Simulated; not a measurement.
Runs of the program on MnIr. Symmetry: R-3m, No. 166, trigonal system. The conventional cell has a = 2.649 Å, b = 2.649 Å, c = 12.720 Å, α = 90.00°, β = 90.00°, γ = 120.00°. Around Ir (site symmetry -3m) lie 6 Mn at 2.61 Å and 6 Ir at 2.65 Å. Around Mn (site symmetry -3m) lie 6 Ir at 2.61 Å and 6 Mn at 2.65 Å. The cell comes from a database or a generator and needn't be the stable form of this composition.

```csv
task,level,spin,cell,k mesh,points for each segment of the path,gap on the mesh (eV),pressure (GPa),moment (μB),relaxed volume (Å³/atom)
single point,PBE0,"collinear, ferromagnetic start",as given,6 × 6 × 6,-,none,28.4,3.20,-
relaxation of cell and atoms,HSE06,"collinear, ferromagnetic start",relaxed,6 × 6 × 6,-,none,0.0,(a),14.96
relaxation of cell and atoms,B3LYP,"collinear, ferromagnetic start",relaxed,6 × 6 × 6,-,none,0.0,3.99,15.21
single point,PBE0,"non-collinear, ferromagnetic start, SOC",as given,5 × 5 × 5,-,none,35.9,-,-
single point,PBEsol0,"collinear, ferromagnetic start",as given,6 × 6 × 6,-,none,(b),3.25,-
band structure,HSE06,"collinear, ferromagnetic start",as given,6 × 6 × 6,4,none,35.9,4.40,-
single point,B3LYP,"collinear, ferromagnetic start",as given,6 × 6 × 6,-,none,38.1,3.26,-
```

Alike in all rows: potentials or basis built-in PAW; cutoff (eV) 420; smearing fermi-dirac 0.05 eV; the mesh is coarse, so values aren't converged.

Question: Fill in the values left out.

Answer: (a) 5.01; (b) 21.5.

Caveats: all runs use coarse meshes; the magnetic or orbital state may not be the lowest; the PAW data sets come from PBE, with cores solved anew for the run's functional, which leaves a small shift of forces and pressure; the thresholds are loose for stress (some runs); the pressure on the cell as given is tens of GPa (some runs); the starting moments weren't kept (some runs); the volume moved by over 15 % (some runs); the plane-wave basis is chosen anew once the cell has moved, so the energies of steps on either side of that aren't comparable (some runs).

A k mesh can miss the band edges, and rows without SOC leave out spin-orbit coupling on Ir.

A gap of «none» marks a metal or a gap under the smearing width.

Wall-clock times with 2 atoms in the input: PBEsol0 single point, 48 s; HSE06 band structure, 90 s; PBE0 single point, 2.6 min; HSE06 cell relaxation, 3.1 min; B3LYP single point, 3.5 min; PBE0 single point with spin-orbit coupling, 6.4 min; B3LYP cell relaxation, 6.8 min. They ran on one NVIDIA H100 GPU, with 2 threads of AMD EPYC 7R13 (Zen 3). This isn't a like-for-like benchmark. The hosts were shared, and the program was a development build.
